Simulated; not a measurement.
Co on an Al site in AlGaN2

The calculation used DFT PBE, scalar-relativistic, plane waves, PAW. Run with 420 eV cutoff, 2×2×2 k-mesh, shifted by half a step, Gaussian smearing of 0.01 eV, collinear spin.

Host crystal, relaxed:

```xyz
4
Lattice="3.1722 0.0000 0.0000 -1.5861 2.7472 0.0000 0.0000 0.0000 5.1428" Properties=species:S:1:pos:R:3 pbc="T T T"
Al    0.0000    0.0000    5.1392
Ga    1.5861    0.9157    2.5574
N     1.5861    0.9157    0.5743
N     0.0000    0.0000    3.2305
```

Supercell of 36 atoms, rows in host cell vectors: 1 2 -1; 1 -1 -1; -2 -1 -1. Atoms relax at the host's cell, keeping the symmetry that the supercell leaves at the site. The cell is small, so energies carry finite-size errors of tenths of an eV. The host's Kohn–Sham gap is 2.69 eV. Atoms are taken from and returned to the elements' standard states. Charged cells are corrected for image charges with the computed static dielectric tensor (mean 9.7) and aligned with the host's potential at far atoms (alignment terms reach 0.21 eV; the program doubts the alignment in some charges, where it is up to 0.21 eV). No band-filling term is added, and the Fermi level counts from the host's valence band top.

Defect: Co on an Al site set at (0.000, 0.000, 0.999) of the host cell. Before relaxation its nearest neighbours are 1 N at 1.91 Å, 3 N at 1.92 Å.

```tsv
charge	E_f at the valence band top (eV)	over the neutral state (eV)	moment (μB)	largest move (Å)	atoms near the site
+1	4.43	-0.41	1.00	0.08	1 N at 1.85 Å, 3 N at 1.90 Å
0	4.85	0.00	4.00	0.05	1 N at 1.95 Å, 3 N at 1.97 Å
-1	6.23	1.38	3.00	0.12	1 N at 2.01 Å, 3 N at 2.03 Å
```

Among the charges computed the stable one is +1 at the valence band top, changing to 0 at 0.41 eV, changing to -1 at 1.38 eV. In charge +1, 0 the cell has partly filled bands: a level of the defect may be part filled, the carrier may sit in the host's bands, or levels may cross between the k points, so transitions that involve it are doubtful.

Cost: 8 of the runs behind this needed 1.9 to 99 s of wall time each (median 36 s), on 1 to 4 threads of Arm Neoverse V1 (where recorded). Of these: PBE single point, 8.2 s on 4 threads; PBE relaxation (3 runs), 84 to 99 s each on 4 threads. Launch command of the longest: `dft run input.yaml --threads 4 --pin off --max-ram 6144MiB --backend cpu --events-out ev --progress --plain --runs-dir out`. The times give a sense of scale, and aren't a controlled comparison. Some machines were shared, and the program was a development build.
